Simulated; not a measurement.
# Relaxing OsCl₄

Level of theory: DFT PBE, scalar-relativistic, plane waves, PAW. Cutoff 420 eV, Γ-centred k mesh, Gaussian smearing, collinear spin, first started from parallel moments.

A relaxed cell is given with its space group left out.

```yaml
crystal:
  lattice:
    - [4.27302, -4.89000, 0.00000]
    - [4.27302, 4.89000, 0.00000]
    - [0.00000, 0.00000, 3.63257]
  atoms:
    - { symbol: Os, position: [0.00000, 0.00000, 0.00000] }
    - { symbol: Cl, position: [0.84061, 0.15939, 0.50000] }
    - { symbol: Cl, position: [0.15939, 0.84061, 0.50000] }
    - { symbol: Cl, position: [0.26593, 0.26593, 0.00000] }
    - { symbol: Cl, position: [0.73407, 0.73407, 0.00000] }
```

Energies over the elements count from the elements' standard structures at the same level (Cl₂ as a molecule), with no empirical corrections.

Problem. What space group does it have?

Solution. Cmmm (No. 65). Conventional cell: a = 8.546 Å, b = 9.780 Å, c = 3.633 Å. Os has 6 Cl at 2.27–2.39 Å; around Cl on Wyckoff site j (2 atoms of the primitive cell) lie 2 Os at 2.39 Å; Cl on Wyckoff site g (2 atoms of the primitive cell) has 1 Os at 2.27 Å.

Problem. What is its formation energy per atom?

Solution. -0.444 eV/atom.

Problem. Is it a metal?

Solution. No, the gap on the 6×6×10 mesh is 0.58 eV.

Problem. What net moment does it keep?

Solution. 0.40 μB per atom, with site moments up to 1.01 μB.

The final run used a 6×6×10 mesh on its 5-atom cell and 0.02 eV smearing. Weakly bound directions are ill-defined at this level, which has no dispersion term. Spin–orbit coupling is left out.

Cost: 3 runs of about 9.2 core-minutes in all, on Arm Neoverse V2 (shared hosts).